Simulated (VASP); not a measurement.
Set up this calculation in VASP 6.6.1, as the native input.

| Property | Result |
| --- | --- |
| Task | single point |
| Functional | PBEsol |
| Potentials or basis | VASP PAW PBE potentials, release 64 (Ta_pv, Se) |
| Cutoff | 520 eV |
| k mesh | 8 × 8 × 2 |
| Occupations | gaussian, width 0.05 eV |
| Spin | collinear spin, ferromagnetic start |
| Starting moments | [0.5, 0.5, 0.0, 0.0, 0.0, 0.0] μB |
| Hubbard terms | Ta d U = 2 eV |
| Further INCAR settings | ALGO = Fast; EDIFF = 1e-07; NBANDS = 36 |

The structure of TaSe2 lies in POSCAR:

```
TaSe2
1.0
    3.4300012400      0.0000000000      0.0000000000
   -1.7150006200      2.9704682100      0.0000000000
    0.0000000000      0.0000000000     12.7100000100
Ta Se
2 4
Direct
    0.0000000000      0.0000000000      0.2500000000
    0.0000000000      0.0000000000      0.7500000000
    0.3333333333      0.6666666667      0.1180000000
    0.6666666667      0.3333333333      0.6180000000
    0.3333333333      0.6666666667      0.3820000000
    0.6666666667      0.3333333333      0.8820000000
```

These files were run (other wordings do the same):

INCAR

```
SYSTEM = TaSe2
  PREC = Accurate
  ENCUT = 520
  EDIFF = 1E-7
  ISMEAR = 0
  SIGMA = 0.05
  LREAL = .False.
  LASPH = .True.
  NELM = 60
  ALGO = Fast
  ISIF = 2
  LWAVE = .False.
  LCHARG = .False.
  ISPIN = 2
  MAGMOM = 0.5 0.5 0 0 0 0
  LORBIT = 11
  LMAXMIX = 4
  LDAU = .True.
  LDAUTYPE = 2
  LDAUL = 2 -1
  LDAUU = 2 0
  LDAUJ = 0 0
  LDAUPRINT = 1
  GGA = PS
  NBANDS = 36
```

KPOINTS

```
regular mesh
0
Gamma
  8 8 2
  0 0 0
```

Potentials or basis: VASP PAW PBE potentials, release 64 (Ta_pv, Se).

Launch:

```sh
$ cat potpaw_PBE.64/Ta_pv/POTCAR potpaw_PBE.64/Se/POTCAR > POTCAR
$ mpirun -np 1 vasp_std > vasp.out
```

It gave:

```yaml
Pressure: 0.8 GPa
Largest_force: 0.063 eV/Å
Band_gap_on_the_k_mesh: none (metal or under the smearing width)
Net_moment: 0.52 μB per cell
Site_moments: Ta +0.15; Se +0.01 μB
Valence_electrons_inside_the_program's_atomic_spheres: Ta 8.71; Se 3.89
```

Caveat: the PAW data sets were made with another functional, which shifts forces and pressure a little; this functional lacks dispersion, which binds the layers, so the pressure and a relaxed spacing across them are unreliable.

Run time: 3.4 min on 1 thread of Intel(R) Xeon(R) Platinum 8488C (Sapphire Rapids) (shared host), peak memory 0.39 GiB.
